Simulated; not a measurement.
**ZnCl₂: input, output and frames of a trajectory**

The calculation used an electronic-structure code, DFT PBE+D3(BJ), scalar-relativistic, plane waves, PAW. Cutoff 420 eV, shifted (0.5, 0.5, 0.0 steps) 2×2×1 k-points, Fermi–Dirac smearing of 0.22 eV. The mesh is coarse. No spin polarisation.

18 atoms, starting at 1.10 times the perfect crystal's volume (space group P4_2/nmc, the cell as given, not relaxed at this level); Langevin thermostat at 2600 K (friction 0.05 fs⁻¹), fixed cell; 35 steps of 3 fs. The run is short and not equilibrated.

The run converged.

Command:
```bash
dft run input.yaml --threads 4 --pin off --max-ram 5120MiB --backend cpu --events-out ev --progress --plain --runs-dir out
```

Input:
```yaml
crystal:
  lattice:
    - [-3.8194364272, -3.8194364272, 0.0]
    - [-3.8194364272, 7.6388728544, 0.0]
    - [0.0, 0.0, -11.0144288319]
  atoms:
    - { symbol: Zn, position: [0.6666666667, 0.3333333333, 0.0] }
    - { symbol: Zn, position: [0.3333333333, 0.6666666667, 0.0] }
    - { symbol: Zn, position: [0.0, 0.0, 0.0] }
    - { symbol: Zn, position: [0.1666666667, 0.3333333333, 0.5] }
    - { symbol: Zn, position: [0.8333333333, 0.6666666667, 0.5] }
    - { symbol: Zn, position: [0.5, 0.0, 0.5] }
    - { symbol: Cl, position: [0.5, 0.5, 0.875] }
    - { symbol: Cl, position: [0.1666666667, 0.8333333333, 0.875] }
    - { symbol: Cl, position: [0.8333333333, 0.1666666667, 0.875] }
    - { symbol: Cl, position: [0.5, 0.5, 0.375] }
    - { symbol: Cl, position: [0.1666666667, 0.8333333333, 0.375] }
    - { symbol: Cl, position: [0.8333333333, 0.1666666667, 0.375] }
    - { symbol: Cl, position: [0.3333333333, 0.1666666667, 0.625] }
    - { symbol: Cl, position: [0.0, 0.5, 0.625] }
    - { symbol: Cl, position: [0.6666666667, 0.8333333333, 0.625] }
    - { symbol: Cl, position: [0.3333333333, 0.1666666667, 0.125] }
    - { symbol: Cl, position: [0.0, 0.5, 0.125] }
    - { symbol: Cl, position: [0.6666666667, 0.8333333333, 0.125] }
basis:
  ecutwfc: 420
kpoints:
  mp_grid: { grid: [2, 2, 1], shift: [0.5, 0.5, 0.0] }
hamiltonian:
  xc: pbe
  dispersion: d3bj
scf:
  occupations: { method: fermi_dirac, width: 0.2241 }
  lower_state_search: "off"
  convergence: { dr2_threshold: 1.0e-07 }
output:
  forces: true
  stress: true
md:
  timestep: 3.0
  n_steps: 35
  ensemble: nvt_langevin
  temperature: 2600.0
  initial_velocities: maxwell_boltzmann
  seed: 18523
  friction: 0.05
```

Output (its end):
```
...
SCF converged after 8 iterations
Free energy (F): -32886.294284 eV
Harris-Foulkes:  -32886.294284 eV  (|F-HF|=3.12e-8)
Internal energy: -32886.158517 eV  (E = F + TS)
E sigma→0 (E₀):  -32886.226401 eV
Entropy (-TS):   -0.135767 eV (-7.543 meV/atom)
Fermi energy:    2.800215 eV
--- Per-component energies (eV) ---
  E_band       = -577.215218
  E_kinetic    = 2700.754272
  E_local      = -17296.937309  (includes V_loc(G=0)·N_el)
  E_nonlocal   = 4048.880620
  E_hartree    = 7052.239988
  E_xc         = -2091.872960
  E_vxc        = -1753.701848  (∫ρ·V_xc dr)
  E_paw        = -18899.839379  (= ΣΔE_a)
  E_vpaw       = -2380.696273  (= ΣTr[D̂ρ^β])
  E_aug_tail   = -0.001099  (compensation charges beyond the density's cutoff)
  E_ewald      = -8396.083337
  E_disp       = -3.299315  (pairwise vdW)
  E_smearing   = -0.135767  (= −TS)
  E_closure    = 0.000000  (closes the sum)
  Σ components = -32886.294284   (vs F -32886.294284, Δ=0.00e0)
--- Forces (eV/Å), atoms counted from 1 ---
  atom   1  Zn    -1.64239088    -0.26146988     1.03737069
  atom   2  Zn     0.66975639     0.35618627    -0.24175577
  atom   3  Zn     0.61267406    -0.14277029     1.06263526
  atom   4  Zn    -0.18920476    -2.04426475     0.71996032
  atom   5  Zn    -0.76595738     1.06671369    -0.21323325
  atom   6  Zn     1.03808693     0.77955413     0.51846965
  atom   7  Cl    -0.03070001     0.01762924    -0.79646946
  atom   8  Cl    -1.10502554     0.40874092    -1.50762676
  atom   9  Cl     1.48242504    -0.57046817    -0.72362028
  atom  10  Cl     0.53166458    -0.32579353     0.00653655
  atom  11  Cl     0.48215308    -0.48077112    -0.31139653
  atom  12  Cl    -0.08002388    -0.14139794    -1.05294941
  atom  13  Cl    -0.46170112     0.79684959     0.42352952
  atom  14  Cl    -0.10164500     0.23917050    -0.64658874
  atom  15  Cl    -0.06047275    -0.26985302    -0.07292831
  atom  16  Cl    -0.29477570    -0.57456759    -1.01960126
  atom  17  Cl     0.05174230     0.02409760     0.38728546
  atom  18  Cl    -0.13660184     1.12243792     2.43026373
  max |Σ_I F_I| component: 1.19e-4 eV/Å
--- Stress (GPa, compression-positive) ---
       -0.796729      -0.105350       0.308545
       -0.105349      -2.655666      -0.663006
        0.308545      -0.663006      -3.025487
  P = ⅓ Tr σ = -2.1593 GPa (-21.593 kbar)
--- MD trajectory: 35 steps, t = 0.0 → 105.0 fs ---
  final state: T = 2739.4 K   F+E_penalty+E_count = -32886.29428411 eV   E_kin = 6.373786 eV
```

Frames along the run (Å, eV/Å; dE is the potential energy from the first frame):

```xyz
18
Lattice="-3.819 -3.819 0.000 -3.819 7.639 0.000 0.000 0.000 -11.014" Properties=species:S:1:pos:R:3:forces:R:3 pbc="T T T" time_fs=0.00 dE_eV=0.0000 T_K=2456
Zn   -3.819    0.000    0.000    0.000    0.000    0.000
Zn   -3.819    3.819    0.000    0.000    0.000    0.000
Zn    0.000    0.000    0.000    0.000    0.000    0.000
Zn   -1.910    1.910   -5.507    0.000    0.000    0.000
Zn   -5.729    1.910   -5.507    0.000    0.000    0.000
Zn   -1.910   -1.910   -5.507    0.000    0.000    0.000
Cl   -3.819    1.910   -9.638    0.000    0.000   -0.440
Cl   -3.819    5.729   -9.638    0.000    0.000   -0.440
Cl   -3.819   -1.910   -9.638    0.000    0.000   -0.440
Cl   -3.819    1.910   -4.130    0.000    0.000   -0.441
Cl   -3.819    5.729   -4.130    0.000    0.000   -0.441
Cl   -3.819   -1.910   -4.130    0.000    0.000   -0.441
Cl   -1.910    0.000   -6.884    0.000    0.000    0.440
Cl   -1.910    3.819   -6.884    0.000    0.000    0.440
Cl   -5.729    3.819   -6.884    0.000    0.000    0.440
Cl   -1.910    0.000   -1.377    0.000    0.000    0.441
Cl   -1.910    3.819   -1.377    0.000    0.000    0.441
Cl   -5.729    3.819   -1.377    0.000    0.000    0.441
18
Lattice="-3.819 -3.819 0.000 -3.819 7.639 0.000 0.000 0.000 -11.014" Properties=species:S:1:pos:R:3:forces:R:3 pbc="T T T" time_fs=9.00 dE_eV=0.3745 T_K=2061
Zn   -3.843    0.037   -0.005    0.443   -0.300    0.120
Zn   -3.799    3.790   -0.009   -0.152    0.319   -0.345
Zn    0.037    0.073   -0.061   -0.938   -0.597    0.427
Zn   -1.838    1.916   -5.526   -0.171    0.003    0.204
Zn   -5.673    1.949   -5.540   -0.025   -0.190    0.311
Zn   -1.949   -1.826   -5.491   -0.104   -0.216   -0.089
Cl   -3.781    1.952   -9.707   -0.053   -0.404   -0.016
Cl   -3.832    5.639   -9.700    0.021    0.356   -0.343
Cl   -3.762   -2.006   -9.684   -0.142    0.743    0.056
Cl   -3.743    1.930   -4.086   -0.297   -0.050   -0.698
Cl   -3.888    5.820   -4.171    0.320   -0.109   -0.408
Cl   -3.845   -1.988   -4.027    0.126    0.144   -0.899
Cl   -2.005    0.040   -6.943    0.051   -0.138    0.577
Cl   -1.982    3.809   -6.886    0.160    0.092    0.507
Cl   -5.723    3.773   -6.903   -0.056    0.444    0.460
Cl   -1.923   -0.062   -1.365   -0.081    0.061    0.432
Cl   -1.835    3.767   -1.349   -0.479    0.027    0.089
Cl   -5.876    3.844   -1.353    1.374   -0.184   -0.388
18
Lattice="-3.819 -3.819 0.000 -3.819 7.639 0.000 0.000 0.000 -11.014" Properties=species:S:1:pos:R:3:forces:R:3 pbc="T T T" time_fs=18.00 dE_eV=1.2793 T_K=1816
Zn   -3.878    0.117   -0.022    0.960   -0.641    0.403
Zn   -3.764    3.768    0.038   -0.173    0.776   -1.432
Zn    0.093    0.125   -0.129   -1.717   -0.418    1.063
Zn   -1.796    1.942   -5.504   -0.283   -0.203    0.118
Zn   -5.665    1.929   -5.586   -0.075    0.114    0.303
Zn   -2.038   -1.771   -5.450   -0.064   -0.205   -0.357
Cl   -3.751    2.008   -9.797   -0.108   -1.261    0.996
Cl   -3.833    5.533   -9.747    0.026    1.238    0.150
Cl   -3.726   -1.972   -9.717   -0.229    0.559    0.126
Cl   -3.724    1.915   -4.068   -0.365   -0.031   -0.839
Cl   -3.981    5.937   -4.197    0.588   -0.280   -0.381
Cl   -3.840   -2.088   -3.914   -0.131    0.418   -1.294
Cl   -2.116    0.066   -7.028    0.156   -0.083    1.042
Cl   -2.025    3.823   -6.921    0.226   -0.066    0.680
Cl   -5.756    3.783   -6.934   -0.060    0.332    0.648
Cl   -1.955   -0.113   -1.290    0.134    0.147    0.204
Cl   -1.792    3.763   -1.302   -1.039   -0.026   -0.554
Cl   -5.938    3.892   -1.431    2.153   -0.370   -0.876
18
Lattice="-3.819 -3.819 0.000 -3.819 7.639 0.000 0.000 0.000 -11.014" Properties=species:S:1:pos:R:3:forces:R:3 pbc="T T T" time_fs=30.00 dE_eV=2.4574 T_K=2216
Zn   -3.980    0.199   -0.069    1.927   -0.585    0.948
Zn   -3.792    3.768    0.095   -0.090   -0.360   -2.618
Zn    0.096    0.116   -0.201   -0.849   -0.074    0.246
Zn   -1.762    1.985   -5.475   -0.407   -0.433   -0.006
Zn   -5.600    1.885   -5.620   -0.244    0.252    0.216
Zn   -2.173   -1.829   -5.445    0.505   -0.009   -0.083
Cl   -3.735    2.002   -9.792   -0.115   -1.314    1.117
Cl   -3.795    5.480   -9.826    0.026    2.657    1.026
Cl   -3.735   -1.900   -9.833   -0.153    0.001    0.238
Cl   -3.742    2.010   -4.077   -0.372   -0.185   -0.852
Cl   -4.104    6.112   -4.148    0.309   -0.657   -0.822
Cl   -3.880   -2.155   -3.796   -0.333    0.809   -1.750
Cl   -2.171    0.114   -7.097    0.125   -0.134    1.365
Cl   -2.176    3.809   -6.992    0.504    0.071    1.036
Cl   -5.791    3.782   -6.930   -0.124    0.303    0.636
Cl   -1.998   -0.166   -1.239    0.305    0.256    0.058
Cl   -1.752    3.691   -1.334   -2.191   -0.158   -1.214
Cl   -5.934    3.910   -1.657    1.176   -0.441    0.459
18
Lattice="-3.819 -3.819 0.000 -3.819 7.639 0.000 0.000 0.000 -11.014" Properties=species:S:1:pos:R:3:forces:R:3 pbc="T T T" time_fs=39.00 dE_eV=2.8168 T_K=2142
Zn   -4.022    0.200   -0.068    1.128   -0.008    0.879
Zn   -3.778    3.729    0.103    0.023    0.153   -2.436
Zn    0.065    0.067   -0.223   -0.320    0.230   -0.112
Zn   -1.727    2.003   -5.452   -0.454   -0.422   -0.289
Zn   -5.536    1.896   -5.619   -0.347   -0.134    0.078
Zn   -2.200   -1.884   -5.480    0.604    0.266    0.096
Cl   -3.729    2.051   -9.668   -0.284   -1.728    0.591
Cl   -3.754    5.507   -9.834   -0.007    2.201    0.522
Cl   -3.780   -1.741   -9.860   -0.116   -1.007    0.224
Cl   -3.731    2.047   -4.095   -0.382   -0.263   -0.797
Cl   -4.186    6.161   -4.146    0.302   -0.666   -0.781
Cl   -3.905   -2.075   -3.767   -0.316    0.674   -1.779
Cl   -2.088    0.073   -7.139   -0.019   -0.060    1.448
Cl   -2.231    3.752   -7.090    0.723    0.343    1.513
Cl   -5.845    3.781   -6.853   -0.118    0.313    0.245
Cl   -2.083   -0.168   -1.200    0.875    0.337   -0.211
Cl   -1.786    3.680   -1.426   -1.718    0.088   -0.550
Cl   -5.919    3.864   -1.792    0.428   -0.319    1.358
18
Lattice="-3.819 -3.819 0.000 -3.819 7.639 0.000 0.000 0.000 -11.014" Properties=species:S:1:pos:R:3:forces:R:3 pbc="T T T" time_fs=48.00 dE_eV=3.6122 T_K=2377
Zn   -4.039    0.164   -0.124    0.437    0.929    0.714
Zn   -3.794    3.696    0.046   -0.187   -0.142   -2.126
Zn    0.030    0.081   -0.185    0.230    0.111   -0.327
Zn   -1.665    2.063   -5.443   -0.629   -0.374   -0.573
Zn   -5.532    1.891   -5.573   -0.468   -0.033   -0.334
Zn   -2.255   -1.864   -5.476    0.959    0.348   -0.201
Cl   -3.738    2.134   -9.531   -0.380   -1.752   -0.196
Cl   -3.670    5.465   -9.844   -0.017    2.396    0.374
Cl   -3.761   -1.590   -9.880   -0.115   -2.000    0.783
Cl   -3.738    2.053   -4.138   -0.080   -0.305   -0.571
Cl   -4.301    6.177   -4.083    0.534   -0.535   -0.722
Cl   -3.864   -2.030   -3.783   -0.660    0.576   -1.428
Cl   -1.969   -0.024   -7.215   -0.185    0.062    1.565
Cl   -2.206    3.757   -7.176    0.803    0.274    1.955
Cl   -5.827    3.805   -6.782   -0.156    0.105    0.157
Cl   -2.087   -0.164   -1.152    1.197    0.434   -0.590
Cl   -1.864    3.639   -1.465   -1.193    0.198   -0.398
Cl   -5.816    3.868   -1.862   -0.090   -0.293    1.918
18
Lattice="-3.819 -3.819 0.000 -3.819 7.639 0.000 0.000 0.000 -11.014" Properties=species:S:1:pos:R:3:forces:R:3 pbc="T T T" time_fs=57.00 dE_eV=3.9870 T_K=2589
Zn   -4.006    0.221   -0.208   -0.014    1.004    0.970
Zn   -3.876    3.657   -0.080   -0.307    0.500   -1.259
Zn    0.031    0.100   -0.196    0.656    0.037    0.050
Zn   -1.588    2.109   -5.471   -1.061   -0.311   -0.872
Zn   -5.554    1.858   -5.519   -0.454    0.228   -0.564
Zn   -2.304   -1.834   -5.470    1.499    0.389   -0.469
Cl   -3.797    2.226   -9.479   -0.299   -1.635   -0.582
Cl   -3.543    5.419   -9.812   -0.191    1.861   -0.372
Cl   -3.801   -1.506   -9.919   -0.119   -2.146    0.848
Cl   -3.677    2.021   -4.185   -0.117   -0.278   -0.474
Cl   -4.361    6.183   -4.025    0.701   -0.421   -0.675
Cl   -3.856   -1.940   -3.848   -0.782    0.373   -0.593
Cl   -1.873   -0.109   -7.161   -0.314    0.288    1.301
Cl   -2.195    3.836   -7.194    0.856    0.070    2.107
Cl   -5.807    3.847   -6.702   -0.131   -0.225    0.156
Cl   -2.029   -0.156   -1.085    1.105    0.331   -1.003
Cl   -1.906    3.683   -1.459   -0.886    0.146   -0.664
Cl   -5.736    3.832   -1.938   -0.141   -0.210    2.095
18
Lattice="-3.819 -3.819 0.000 -3.819 7.639 0.000 0.000 0.000 -11.014" Properties=species:S:1:pos:R:3:forces:R:3 pbc="T T T" time_fs=66.00 dE_eV=4.2089 T_K=3469
Zn   -3.939    0.330   -0.249   -0.659    0.584    0.895
Zn   -3.940    3.631   -0.194    0.063    0.799   -0.259
Zn    0.051    0.157   -0.192    0.618   -0.028    0.363
Zn   -1.519    2.162   -5.563   -0.961   -0.507   -0.229
Zn   -5.548    1.837   -5.485   -0.318    0.464   -0.383
Zn   -2.345   -1.847   -5.471    1.508    0.611   -0.062
Cl   -3.844    2.211   -9.467   -0.159   -0.991   -1.187
Cl   -3.451    5.440   -9.716   -0.490    1.050   -1.196
Cl   -3.982   -1.441   -9.912    0.074   -1.810    0.366
Cl   -3.635    1.936   -4.185   -0.134   -0.176   -0.667
Cl   -4.413    6.193   -4.015    0.954   -0.319   -0.581
Cl   -3.820   -1.846   -3.787   -1.160    0.270   -0.918
Cl   -1.831   -0.140   -7.085   -0.329    0.568    0.938
Cl   -2.155    3.913   -7.140    0.740   -0.132    1.800
Cl   -5.797    3.906   -6.632   -0.051   -0.767   -0.085
Cl   -1.974   -0.179   -1.087    0.834    0.112   -0.876
Cl   -1.930    3.697   -1.528   -0.243    0.282   -0.084
Cl   -5.593    3.728   -2.016   -0.285   -0.012    2.164
18
Lattice="-3.819 -3.819 0.000 -3.819 7.639 0.000 0.000 0.000 -11.014" Properties=species:S:1:pos:R:3:forces:R:3 pbc="T T T" time_fs=75.00 dE_eV=4.8156 T_K=2672
Zn   -3.859    0.396   -0.296   -1.076    0.162    1.122
Zn   -3.984    3.660   -0.306    0.724    0.513    1.145
Zn    0.078    0.228   -0.181    0.483   -0.008    0.785
Zn   -1.505    2.241   -5.616   -0.572   -0.982    0.461
Zn   -5.482    1.818   -5.449   -0.362    0.699   -0.186
Zn   -2.341   -1.863   -5.461    1.382    0.918    0.285
Cl   -3.822    2.176   -9.468   -0.181   -0.475   -1.688
Cl   -3.409    5.482   -9.550   -0.625    0.738   -1.633
Cl   -4.214   -1.392   -9.890    0.532   -1.321   -0.301
Cl   -3.659    1.889   -4.089    0.042   -0.124   -0.869
Cl   -4.418    6.226   -4.004    1.022   -0.315   -0.509
Cl   -3.768   -1.777   -3.717   -1.386    0.206   -1.265
Cl   -1.781   -0.136   -7.066   -0.411    0.640    0.908
Cl   -2.117    3.928   -7.039    0.504    0.014    1.183
Cl   -5.795    3.925   -6.575    0.072   -1.173   -0.298
Cl   -1.900   -0.175   -1.119    0.420   -0.086   -0.722
Cl   -2.007    3.761   -1.579    0.487    0.362    0.196
Cl   -5.449    3.646   -1.983   -1.055    0.233    1.386
18
Lattice="-3.819 -3.819 0.000 -3.819 7.639 0.000 0.000 0.000 -11.014" Properties=species:S:1:pos:R:3:forces:R:3 pbc="T T T" time_fs=87.00 dE_eV=5.6190 T_K=2324
Zn   -3.790    0.425   -0.269   -1.403   -0.129    1.191
Zn   -4.021    3.671   -0.379    0.749    0.352    1.163
Zn    0.099    0.327   -0.215    0.361   -0.064    0.895
Zn   -1.526    2.367   -5.676   -0.064   -2.102    1.279
Zn   -5.393    1.797   -5.381   -0.712    0.926   -0.288
Zn   -2.343   -1.922   -5.404    1.336    0.972    0.379
Cl   -3.789    2.143   -9.596   -0.389   -0.239   -1.300
Cl   -3.255    5.549   -9.446   -0.868    0.617   -1.619
Cl   -4.507   -1.394   -9.887    1.328   -0.811   -0.758
Cl   -3.647    1.969   -4.068    0.450   -0.222   -0.629
Cl   -4.394    6.262   -4.024    0.905   -0.373   -0.338
Cl   -3.817   -1.631   -3.716   -1.211    0.098   -1.328
Cl   -1.697   -0.084   -6.977   -0.547    0.710    0.749
Cl   -2.130    3.978   -6.932    0.101    0.763    0.073
Cl   -5.761    3.893   -6.533    0.078   -1.043   -0.320
Cl   -1.865   -0.090   -1.184    0.164   -0.308   -0.685
Cl   -2.114    3.866   -1.600    1.033    0.331    0.159
Cl   -5.424    3.549   -2.080   -1.309    0.521    1.380
18
Lattice="-3.819 -3.819 0.000 -3.819 7.639 0.000 0.000 0.000 -11.014" Properties=species:S:1:pos:R:3:forces:R:3 pbc="T T T" time_fs=96.00 dE_eV=5.7060 T_K=2484
Zn   -3.750    0.430   -0.288   -1.480   -0.191    1.163
Zn   -4.078    3.692   -0.390    0.709    0.183    0.469
Zn    0.129    0.398   -0.243    0.430   -0.105    1.006
Zn   -1.552    2.387   -5.677   -0.158   -2.111    1.065
Zn   -5.340    1.798   -5.341   -1.205    0.964   -0.583
Zn   -2.333   -1.956   -5.382    1.296    0.835    0.468
Cl   -3.802    2.104   -9.627   -0.325    0.060   -1.241
Cl   -3.189    5.632   -9.459   -1.021    0.509   -1.576
Cl   -4.558   -1.401   -9.915    1.551   -0.712   -0.728
Cl   -3.638    2.107   -4.136    1.197   -0.246    0.044
Cl   -4.380    6.268   -4.001    0.566   -0.442   -0.389
Cl   -3.933   -1.553   -3.775   -0.636   -0.004   -1.264
Cl   -1.713   -0.049   -6.902   -0.511    0.767    0.610
Cl   -2.124    4.080   -6.844   -0.047    0.432   -0.373
Cl   -5.742    3.849   -6.542   -0.059   -0.549   -0.169
Cl   -1.813   -0.017   -1.206   -0.125   -0.440   -0.820
Cl   -2.069    3.914   -1.572    0.524    0.226    0.210
Cl   -5.491    3.454   -2.210   -0.704    0.823    2.108
18
Lattice="-3.819 -3.819 0.000 -3.819 7.639 0.000 0.000 0.000 -11.014" Properties=species:S:1:pos:R:3:forces:R:3 pbc="T T T" time_fs=105.00 dE_eV=5.5761 T_K=2739
Zn   -3.721    0.421   -0.352   -1.642   -0.261    1.037
Zn   -4.129    3.670   -0.397    0.670    0.356   -0.242
Zn    0.128    0.462   -0.271    0.613   -0.143    1.063
Zn   -1.613    2.385   -5.647   -0.189   -2.044    0.720
Zn   -5.280    1.816   -5.303   -0.766    1.067   -0.213
Zn   -2.313   -1.980   -5.385    1.038    0.780    0.518
Cl   -3.863    2.105   -9.749   -0.031    0.018   -0.796
Cl   -3.183    5.673   -9.469   -1.105    0.409   -1.508
Cl   -4.526   -1.443   -9.930    1.482   -0.570   -0.724
Cl   -3.531    2.288   -4.147    0.532   -0.326    0.007
Cl   -4.388    6.253   -4.016    0.482   -0.481   -0.311
Cl   -3.989   -1.459   -3.827   -0.080   -0.141   -1.053
Cl   -1.748    0.027   -6.817   -0.462    0.797    0.424
Cl   -2.019    4.145   -6.810   -0.102    0.239   -0.647
Cl   -5.778    3.804   -6.555   -0.060   -0.270   -0.073
Cl   -1.776    0.039   -1.243   -0.295   -0.575   -1.020
Cl   -1.984    3.971   -1.594    0.052    0.024    0.387
Cl   -5.658    3.369   -2.292   -0.137    1.122    2.430
```

Wall times with 18 atoms in the input: PBE+D3(BJ) single point, 2.5 s; PBE+D3(BJ) dynamics run, 1.7 min. They ran on 4 threads (processor not recorded). This isn't a like-for-like benchmark. The program was a development build.
